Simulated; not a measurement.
Density of states of a Ta$_{2}$Si cell (a crystal with Si and Ta atoms exchanged, relaxed), per eV and atom, broadened by Gaussian smearing of width 0.1 eV and averaged over bins of 0.2 eV, from 8 eV under the Fermi level at most up to where the solved bands end.

The calculation used an electronic-structure code, DFT PBE, scalar-relativistic, plane waves, PAW.

Plane waves to 420 eV, a k mesh through Γ of 6×5×5 on the computed 24-atom cell and Gaussian smearing (0.10 eV); no spin polarisation.

```yaml
crystal:
  lattice:
    - [0.09376, -7.37436, -5.19353]
    - [5.57314, 0.02121, 5.05845]
    - [-5.58275, 0.19946, 5.06695]
  atoms:
    - { symbol: Ta, position: [0.24429, 0.59241, 0.74607] }
    - { symbol: Si, position: [0.73587, 0.25234, 0.93967] }
    - { symbol: Ta, position: [0.39074, 0.09134, 0.23681] }
    - { symbol: Si, position: [0.87564, 0.95661, 0.65873] }
    - { symbol: Ta, position: [0.23349, 0.27280, 0.93382] }
    - { symbol: Ta, position: [0.70364, 0.01293, 0.19452] }
    - { symbol: Ta, position: [0.22881, 0.80339, 0.38973] }
    - { symbol: Ta, position: [0.72850, 0.57130, 0.67838] }
    - { symbol: Ta, position: [0.11697, 0.13585, 0.50185] }
    - { symbol: Ta, position: [0.59261, 0.83656, 0.76433] }
    - { symbol: Si, position: [0.09647, 0.48740, 0.04379] }
    - { symbol: Ta, position: [0.63608, 0.38641, 0.20328] }
    - { symbol: Ta, position: [0.34593, 0.45831, 0.38459] }
    - { symbol: Ta, position: [0.84094, 0.27424, 0.61152] }
    - { symbol: Ta, position: [0.37532, 0.01934, 0.84318] }
    - { symbol: Ta, position: [0.84034, 0.69127, 0.10482] }
    - { symbol: Ta, position: [0.97909, 0.09568, 0.06395] }
    - { symbol: Si, position: [0.53850, 0.86805, 0.40488] }
    - { symbol: Ta, position: [0.97524, 0.72194, 0.52986] }
    - { symbol: Si, position: [0.47667, 0.44758, 0.80583] }
    - { symbol: Ta, position: [0.98740, 0.40652, 0.32439] }
    - { symbol: Si, position: [0.48322, 0.18571, 0.60266] }
    - { symbol: Si, position: [0.08805, 0.80253, 0.93633] }
    - { symbol: Si, position: [0.50668, 0.63863, 0.12881] }
```

```csv
E − E_F (eV),total,Ta 5d,Si 3p,Ta 6s,Si 3s
-7.95,0.154,0.033,0.032,0.018,0.067
-7.75,0.093,0.021,0.020,0.010,0.039
-7.55,0.139,0.032,0.029,0.016,0.057
-7.35,0.240,0.058,0.048,0.027,0.101
-7.15,0.137,0.034,0.030,0.014,0.055
-6.95,0.069,0.018,0.016,0.007,0.027
-6.75,0.110,0.030,0.027,0.012,0.038
-6.55,0.114,0.026,0.031,0.024,0.028
-6.35,0.206,0.040,0.065,0.061,0.031
-6.15,0.182,0.034,0.066,0.058,0.016
-5.95,0.256,0.053,0.096,0.078,0.018
-5.75,0.244,0.058,0.095,0.066,0.015
-5.55,0.275,0.072,0.112,0.068,0.013
-5.35,0.326,0.094,0.134,0.072,0.016
-5.15,0.367,0.116,0.146,0.075,0.017
-4.95,0.411,0.142,0.160,0.077,0.018
-4.75,0.418,0.159,0.157,0.074,0.016
-4.55,0.452,0.184,0.162,0.077,0.016
-4.35,0.446,0.196,0.152,0.071,0.014
-4.15,0.497,0.237,0.161,0.073,0.013
-3.95,0.527,0.267,0.165,0.068,0.013
-3.75,0.615,0.331,0.180,0.075,0.014
-3.55,0.633,0.356,0.178,0.069,0.014
-3.35,0.616,0.365,0.166,0.059,0.011
-3.15,0.634,0.391,0.161,0.055,0.012
-2.95,0.711,0.460,0.162,0.058,0.013
-2.75,0.732,0.494,0.152,0.054,0.013
-2.55,0.810,0.568,0.154,0.053,0.013
-2.35,0.899,0.651,0.159,0.051,0.012
-2.15,0.994,0.741,0.161,0.050,0.012
-1.95,0.966,0.736,0.141,0.046,0.012
-1.75,0.955,0.747,0.121,0.043,0.012
-1.55,0.897,0.716,0.100,0.037,0.011
-1.35,0.905,0.721,0.098,0.038,0.012
-1.15,0.883,0.708,0.086,0.037,0.012
-0.95,0.839,0.670,0.082,0.036,0.012
-0.75,0.850,0.671,0.082,0.039,0.013
-0.55,0.838,0.661,0.076,0.037,0.015
-0.35,0.803,0.634,0.071,0.033,0.014
-0.15,0.659,0.520,0.061,0.025,0.011
0.05,0.567,0.451,0.053,0.019,0.011
0.25,0.577,0.467,0.049,0.019,0.011
0.45,0.707,0.572,0.059,0.023,0.015
0.65,0.646,0.524,0.051,0.021,0.013
0.85,0.562,0.456,0.043,0.019,0.013
```

The columns after the total are the largest Löwdin projections on the valence shells of the potentials, so they needn't add up, and the weight of a shell that a potential lacks goes to other orbitals. The cell has no gap on the mesh.

Spin-orbit coupling is left out, which matters for the bands of heavy elements.

Wall-clock times: PBE cell relaxation (2 runs, 6 to 24 atoms), 77 s to 5.2 min each on 2 to 4 threads; PBE single point (24 atoms), 4.2 min on 4 threads. They ran on Arm Neoverse V1 or Arm Neoverse V2. Launch command of the longest: `dft run input.yaml --threads 4 --pin off --max-ram 9216MiB --backend cpu --events-out ev --progress --plain --runs-dir out`. Each time covers all that its run computed. The hosts were shared, and the program was a development build.
